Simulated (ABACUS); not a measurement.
# PtS (P4_2/mmc) in ABACUS: single point with r2SCAN

Aim: the single point of PtS with r2SCAN.

Program: ABACUS 3.10.1. These are calculated values, not measurements. Logs are shortened: lines on timing, memory, paths and dates and some standing lists are left out, and cuts for length are marked.

## Step 1: The crystal as given

The structure is tetragonal, space group P4_2/mmc (No. 131). The conventional cell has a = 3.494 Å, b = 3.494 Å, c = 6.116 Å, α = 90.00°, β = 90.00°, γ = 90.00°. Pt (site symmetry mmm) is surrounded by 4 S at 2.32 Å. Around S (site symmetry -4m2) lie 4 Pt at 2.32 Å.

The cell comes from a database or a generator and needn't be the stable form of this composition.

## Step 2: Single point, r2SCAN

run_abacus.py reads:

```python
"""ABACUS run from a structure file: ASE reads it, the script writes STRU, KPT and INPUT."""
import re
import subprocess
from ase.io import read
from ase.units import Bohr

atoms = read("PtS.xyz")
atoms = atoms[(-atoms.numbers).argsort(kind="stable")]  # ABACUS lists atoms element by element
pseudo = {'Pt': 'Pt_ONCV_PBE-1.2.upf', 'S': 'S_ONCV_PBE-1.2.upf'}
orbital = {}
magmoms = None
kmesh = [5, 5, 3]
params = {
    'suffix': 'PtS',
    'calculation': 'scf',
    'basis_type': 'pw',
    'pseudo_dir': './',
    'symmetry': 1,
    'dft_functional': 'MGGA_X_R2SCAN+MGGA_C_R2SCAN',
    'ecutwfc': 97,
    'pseudo_rcut': 7,
    'nspin': 1,
    'nbands': 35,
    'ks_solver': 'dav',
    'smearing_method': 'fd',
    'smearing_sigma': 0.00367493,
    'scf_thr': 1e-08,
    'scf_nmax': 100,
    'mixing_type': 'broyden',
    'mixing_beta': 0.7,
    'cal_force': 1,
    'cal_stress': 1,
    'mixing_tau': 1,
    'out_chg': 1,
    'kpar': 4,
}

symbols = atoms.get_chemical_symbols()
elements = list(dict.fromkeys(symbols))
lines = ["ATOMIC_SPECIES"] + [f"{e} {atoms.get_masses()[symbols.index(e)]:.4f} {pseudo[e]}" for e in elements]
if orbital:
    lines += ["", "NUMERICAL_ORBITAL"] + [orbital[e] for e in elements]
lines += ["", "LATTICE_CONSTANT", f"{1 / Bohr:.10f}", "", "LATTICE_VECTORS"]
lines += [" ".join(f"{x:.10f}" for x in v) for v in atoms.cell]
lines += ["", "ATOMIC_POSITIONS", "Direct"]
for e in elements:
    lines += ["", e, "0.0", str(symbols.count(e))]
    for i, p in enumerate(atoms.get_scaled_positions(wrap=False)):
        if symbols[i] == e:
            mag = "" if magmoms is None else " mag " + " ".join(str(x) for x in (magmoms[i] if isinstance(magmoms[i], list) else [magmoms[i]]))
            lines.append(" ".join(f"{x:.10f}" for x in p) + " 1 1 1" + mag)
open("STRU", "w").write("\n".join(lines) + "\n")
open("KPT", "w").write("K_POINTS\n0\nGamma\n%d %d %d 0 0 0\n" % tuple(kmesh))
open("INPUT", "w").write("INPUT_PARAMETERS\n" + "".join(f"{k:<20s}{v}\n" for k, v in params.items()))

done = subprocess.run(['mpirun', '-np', '4', 'abacus'])
if done.returncode:
    raise SystemExit(done.returncode)
log = open("OUT.PtS/running_scf.log").read()
print("final energy (eV):", re.findall(r"FINAL_ETOT_IS (\S+)", log))
```

PtS.xyz reads:

```xyz
4
Lattice="3.4944617300 0.0000000000 0.0000000000 0.0000000000 3.4944617300 0.0000000000 0.0000000000 0.0000000000 6.1162938900" Properties=species:S:1:pos:R:3 pbc="T T T"
Pt     0.0000000000      1.7472308650      0.0000000000
Pt     1.7472308650      0.0000000000      3.0581469450
S      0.0000000000      0.0000000000      1.5290734725
S      0.0000000000      0.0000000000      4.5872204175
```

Potentials or basis: SG15 ONCV 1.2 PBE, plane waves.

On the command line:

```sh
OMP_NUM_THREADS=1 python run_abacus.py > log
```

running log:

```text
ABACUS v3.10.1

               Atomic-orbital Based Ab-initio Computation at UStc

 ------------------------------------------------------------------------------------

 READING GENERAL INFORMATION
                           global_out_dir = OUT.PtS/
                           global_in_card = INPUT
                               pseudo_dir = ./
[... 8 lines left out ...]

 READING ATOM TYPE 1
                               atom label = Pt
                      L=0, number of zeta = 1
                      L=1, number of zeta = 1
                      L=2, number of zeta = 1
             number of atom for this type = 2

 READING ATOM TYPE 2
                               atom label = S
                      L=0, number of zeta = 1
                      L=1, number of zeta = 1
                      L=2, number of zeta = 1
             number of atom for this type = 2

                        TOTAL ATOM NUMBER = 4
DIRECT COORDINATES
    atom                   x                   y                   z     mag                  vx                  vy                  vz
taud_Pt1            0.0000000000        0.5000000000        0.0000000000  0.0000        0.0000000000        0.0000000000        0.0000000000
taud_Pt2            0.5000000000        0.0000000000        0.5000000000  0.0000        0.0000000000        0.0000000000        0.0000000000
taud_S1            0.0000000000        0.0000000000        0.2500000000  0.0000        0.0000000000        0.0000000000        0.0000000000
taud_S2            0.0000000000        0.0000000000        0.7500000000  0.0000        0.0000000000        0.0000000000        0.0000000000

                          Volume (Bohr^3) = 504.017
                             Volume (A^3) = 74.6876

 Lattice vectors: (Cartesian coordinate: in unit of a_0)
             +3.49446                  +0                  +0
                   +0            +3.49446                  +0
                   +0                  +0            +6.11629
 Reciprocal vectors: (Cartesian coordinate: in unit of 2 pi/a_0)
            +0.286167                  -0                  +0
                   -0           +0.286167                  -0
                   +0                  -0           +0.163498
 The esolver type has been set to : ksdft_pw

                PAO radial cut off (Bohr) = 7

 Read in pseudopotential file is Pt_ONCV_PBE-1.2.upf
                     pseudopotential type = NC
          exchange-correlation functional = PBE
                 nonlocal core correction = 0
                        valence electrons = 18
                                     lmax = 3
                           number of zeta = 0
                     number of projectors = 8
                           L of projector = 0
                           L of projector = 0
                           L of projector = 1
                           L of projector = 1
                           L of projector = 2
                           L of projector = 2
                           L of projector = 3
                           L of projector = 3
 XC functional updated to : MGGA_X_R2SCAN+MGGA_C_R2SCAN
          exchange-correlation functional = MGGA_X_R2SCAN+MGGA_C_R2SCAN
                PAO radial cut off (Bohr) = 7

 Read in pseudopotential file is S_ONCV_PBE-1.2.upf
                     pseudopotential type = NC
          exchange-correlation functional = PBE
                 nonlocal core correction = 0
                        valence electrons = 6
                                     lmax = 1
                           number of zeta = 0
                     number of projectors = 4
                           L of projector = 0
                           L of projector = 0
                           L of projector = 1
                           L of projector = 1
 XC functional updated to : MGGA_X_R2SCAN+MGGA_C_R2SCAN
          exchange-correlation functional = MGGA_X_R2SCAN+MGGA_C_R2SCAN
     initial pseudo atomic orbital number = 0

 SETUP THE ELECTRONS NUMBER
            electron number of element Pt = 18
      total electron number of element Pt = 36
             electron number of element S = 6
       total electron number of element S = 12
            AUTOSET number of electrons:  = 48
                           occupied bands = 24
                                   NBANDS = 35
                                   NLOCAL = 36

%%%%%%%%%%%%%%%%%%%%%%%%%%%%%%%%%%%%%%%%%%%%%%%%%%%%%%%%%%%%%%%%%%%%%%%%%%%%%%%%%%%%%%%%%%%%%%%%%%%%%%%%%%
 Warning: the number of valence electrons in pseudopotential > 10 for Pt: [Xe] 4f14 5d9 6s1
 Pseudopotentials with additional electrons can yield (more) accurate outcomes, but may be less efficient.
 If you're confident that your chosen pseudopotential is appropriate, you can safely ignore this warning.
%%%%%%%%%%%%%%%%%%%%%%%%%%%%%%%%%%%%%%%%%%%%%%%%%%%%%%%%%%%%%%%%%%%%%%%%%%%%%%%%%%%%%%%%%%%%%%%%%%%%%%%%%%

 SETUP THE PLANE WAVE BASIS
 energy cutoff for charge/potential (unit:Ry) = 388
            fft grid for charge/potential = [ 45, 45, 75 ]
                        fft grid division = [ 1, 1, 1 ]
        big fft grid for charge/potential = [ 45, 45, 75 ]
[... 50 lines left out ...]
                                       C2 = 3
                                       C3 = 0
                                       C4 = 0
                                       C6 = 0
                                       S1 = 3
                                       S3 = 0
                                       S4 = 0
                                       S6 = 0
                              POINT GROUP = D_2h
               POINT GROUP IN SPACE GROUP = D_4h

 SETUP K-POINTS
                                    nspin = 1
                   Input type of k points = Monkhorst-Pack(Gamma)
                                   nkstot = 75
                       right hand lattice = 1
(for reciprocal lattice: )
                             BRAVAIS TYPE = 5
                     BRAVAIS LATTICE NAME = 05. Tetrogonal P (simple)
                                    ibrav = 5
                       right hand lattice = 1
(for k-lattice: )
                             BRAVAIS TYPE = 5
                     BRAVAIS LATTICE NAME = 05. Tetrogonal P (simple)
                                    ibrav = 5
                       right hand lattice = 1
                        ROTATION MATRICES = 16
                               nkstot_ibz = 12
K-POINTS REDUCTION ACCORDING TO SYMMETRY
     IBZ    DIRECT_X    DIRECT_Y    DIRECT_Z  WEIGHT  ibz2bz
       1  0.00000000  0.00000000  0.00000000  0.0133       0
       2  0.20000000  0.00000000  0.00000000  0.0533       1
       3  0.40000000  0.00000000  0.00000000  0.0533       2
       4  0.20000000  0.20000000  0.00000000  0.0533       6
       5  0.40000000  0.20000000  0.00000000  0.1067       7
       6  0.40000000  0.40000000  0.00000000  0.0533      12
       7  0.00000000  0.00000000  0.33333333  0.0267      25
       8  0.20000000  0.00000000  0.33333333  0.1067      26
       9  0.40000000  0.00000000  0.33333333  0.1067      27
      10  0.20000000  0.20000000  0.33333333  0.1067      31
      11  0.40000000  0.20000000  0.33333333  0.2133      32
      12  0.40000000  0.40000000  0.33333333  0.1067      37

                               nkstot now = 12
[... K-POINTS DIRECT COORDINATES: 12 rows ...]

           k-point number in this process = 3
       minimum distributed K point number = 3
[... stars of the k points ...]

[... K-POINTS CARTESIAN COORDINATES: 3 rows ...]

[... K-POINTS DIRECT COORDINATES: 3 rows ...]

 SETUP PLANE WAVES FOR WAVE FUNCTIONS
     energy cutoff for wavefunc (unit:Ry) = 97
              fft grid for wave functions = [ 45, 45, 75 ]
                    number of plane waves = 9089
                         number of sticks = 357

 PARALLEL PW FOR WAVE FUNCTIONS
     PROC   COLUMNS(POT)             PW
        1            357           9089
 --------------- sum -------------------
        1            357           9089

 SETUP NONLOCAL PSEUDOPOTENTIALS IN PLANE WAVE BASIS
 Pt non-local projectors:
 projector 1 L=0
 projector 2 L=0
 projector 3 L=1
 projector 4 L=1
 projector 5 L=2
 projector 6 L=2
 projector 7 L=3
 projector 8 L=3
 S non-local projectors:
 projector 1 L=0
 projector 2 L=0
 projector 3 L=1
 projector 4 L=1
      TOTAL NUMBER OF NONLOCAL PROJECTORS = 80

 Init Non-Local PseudoPotential table :
 Init Non-Local-Pseudopotential done.

                                     npwx = 8137

 -------------------------------------------
 SELF-CONSISTENT
 -------------------------------------------
                                 init_chg = atomic

 PW ALGORITHM --------------- ION=   1  ELEC=   1--------------------------------

 Notice: Threshold on eigenvalues was too large.
 hsover_error=0.48 > DRHO=0.0872018
 Origin diag ethr = 0.01
 New diag ethr = 0.00018167

 Density error is 0.0882348362003
                          Error Threshold = 0.000181670432444
----------------------------------------------------------
     Energy           Rydberg                 eV
----------------------------------------------------------
 E_KohnSham     -526.2347457928      -7159.7910283642
 E_Harris       -522.7675777106      -7112.6177865219
 E_Fermi        0.8767999023         11.9294746774
----------------------------------------------------------
[... 63 lines left out ...]
 Density error is 6.99061712358e-09
                          Error Threshold = 4.77711320221e-10
----------------------------------------------------------
     Energy           Rydberg                 eV
----------------------------------------------------------
 E_KohnSham     -526.2931310160      -7160.5854000780
 E_KS(sigma->0) -526.2931309834      -7160.5853996341
 E_Harris       -526.2923153875      -7160.5743028833
 E_band         -46.7516500972       -636.0888322247
 E_one_elec     -242.0397903085      -3293.1202909206
 E_Hartree      135.7695484893       1847.2394743413
 E_xc           -55.6491778118       -757.1459072555
 E_Ewald        -364.3737113197      -4957.5586753553
 E_entropy(-TS) -0.0000000653        -0.0000008879
 E_descf        0.0000000000         0.0000000000
 E_exx          0.0000000000         0.0000000000
 E_Fermi        0.9040155664         12.2997627833
----------------------------------------------------------

 charge density convergence is achieved
 final etot is -7160.5854001 eV
 EFERMI = 12.299762783 eV

 STATE ENERGY(eV) AND OCCUPATIONS    NSPIN == 1
 1/3 kpoint (Cartesian) = 0.0000 0.0000 0.0000 (8137 pws)
       1       -89.0339      0.0266667
       2       -89.0337      0.0266667
       3       -42.3668      0.0266667
       4       -42.3667      0.0266667
       5       -42.2850      0.0266667
       6       -42.2742      0.0266667
[... 101 lines left out ...]
      34        23.2045        0.00000
      35        23.6170        0.00000

------------------------------------------------------------------------------------------
 TOTAL-FORCE (eV/Angstrom)
------------------------------------------------------------------------------------------
                       Pt1         0.0000000000         0.0000000000         0.0000000000
                       Pt2         0.0000000000         0.0000000000         0.0000000000
                        S1         0.0000000000         0.0000000000         0.0000000000
                        S2         0.0000000000         0.0000000000         0.0000000000
------------------------------------------------------------------------------------------

----------------------------------------------------------------
 TOTAL-STRESS (KBAR)
----------------------------------------------------------------
        -1.6255931595        -0.0000000000         0.0000000000
        -0.0000000000        -1.6255931595         0.0000000000
         0.0000000000         0.0000000000        -2.2528183863
----------------------------------------------------------------
 TOTAL-PRESSURE: -1.834668 KBAR

 --------------------------------------------
 !FINAL_ETOT_IS -7160.5854000780154820 eV
 --------------------------------------------
```

It took 41 s on 4 MPI ranks of Intel Xeon 6975P-C (Granite Rapids), shared host; peak memory 0.8 GiB.

What came out:

* Free energy: -7160.5854 eV
* Pressure: -0.2 GPa
* Band gap on the k mesh: 1.21 eV, direct

Caveat: the potentials were made for another functional, which shifts forces and pressure; spin-orbit coupling is left out, which moves the levels of the heavy elements; an odd mesh through Γ misses points on the zone boundary, where band edges often lie.
